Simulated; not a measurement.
# Zr2CN: band structure with PBEsol

Zr2CN:

```
Zr N C
1.0
     1.64498    0.94973    5.37262
    -1.64498    0.94973    5.37262
     0.00000   -1.89946    5.37262
Zr N C
2 1 1
Direct
  0.25093 0.25093 0.25093
  0.74907 0.74907 0.74907
  0.50000 0.50000 0.50000
  0.00000 0.00000 0.00000
```

The cell comes from a database or a generator and needn't be the stable form of this composition.

```
Program             : unnamed code
Task                : band structure
Functional          : PBEsol
Potentials or basis : all-electron PAW datasets made for the crystal
Cutoff              : 300 eV (chosen from the basis error)
k mesh              : 9 × 9 × 9
Occupations         : fermi-dirac, width 0.05 eV
Spin                : no spin polarisation
```

```yaml
Pressure: -5.8 GPa
Largest_force: 0.088 eV/Å
Band_gap_along_the_path: none (metal or under the smearing width)
```

Forces in eV/Å, atoms in the order of the input:
```
Zr   0.000  0.000 -0.088
Zr   0.000  0.000  0.088
N    0.000  0.000  0.000
C    0.000  0.000  0.000
```

Stress tensor (GPa, compression positive):
```
-5.98  0.00  0.00
 0.00 -5.98  0.00
 0.00  0.00 -5.57
```

Levels at the corners of the path, in eV from the Fermi level:
```tsv
point	band 14	band 15	band 16	band 17	band 18	band 19
Γ	-1.04	-0.84	-0.84	0.16	0.16	0.16
L	-4.00	-3.27	-2.53	-0.01	0.70	3.96
B1	-3.51	-3.48	-2.94	1.00	1.45	3.15
```

It took 14 s on 2 threads of Arm Neoverse V2, on a shared host, peak memory 0.74 GiB.
